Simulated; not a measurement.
# TePb under changes of volume

One of the cells (32.055 Å³/atom); the others are scaled copies at fixed shape and fractional positions:

```xyz
2
Lattice="4.0023 0.0000 0.0000 0.0000 4.0023 0.0000 0.0000 0.0000 4.0023" Properties=species:S:1:pos:R:3 pbc="T T T"
Pb    0.0000    0.0000    0.0000
Te    2.0011    2.0011    2.0011
```

Measurements of this composition are mostly on another form, of space group No. 225.

```yaml
Program: an electronic-structure code
Functional: r2SCAN
Potentials_or_basis: all-electron LAPW, scalar-relativistic
Cutoff: 147 eV (chosen from the basis error)
Basis_error_allowed: 0.001 eV/atom
k_mesh: 7 × 7 × 7
Occupations: fermi-dirac, width 0.05 eV
Spin: no spin polarisation
```

```csv
volume (Å³/atom),energy over the lowest point (meV/atom),pressure (GPa)
30.132,?,?
30.773,6.39,1.7
31.414,1.21,0.7
32.055,0.00,-0.2
32.696,2.40,-1.1
33.337,8.05,-1.8
33.978,16.62,-2.5
```

**Question.** What does the run at 30.132 Å³/atom give?

**Answer.** Energy over the lowest point 15.92 meV/atom; pressure 2.9 GPa.

Worked out: A Birch-Murnaghan fit of order 3 (a polynomial in V^(-2/3)) to the other rows has its minimum at 31.94 Å³/atom with B0 = V·E''(V) = 46 GPa and B' = 4.1. It gives 16.00 meV/atom at 30.132 Å³/atom, against the run's 15.92, and -dE/dV = 3.0 GPa, against 2.9.

Energies are extrapolated to zero smearing.

Cost: 7 timed runs behind this (r2SCAN single point; inputs of 2 atoms) took 7.3 to 11 s of wall time each (median 8.2 s), on one thread of Intel Xeon Platinum 8488C (Sapphire Rapids). Launch command: `dft run input.yaml --threads 1 --pin off --max-ram 3072MiB --backend cpu --events-out ev --progress --plain --runs-dir out`. The hosts were shared, so the times are rough. The program was a development build.
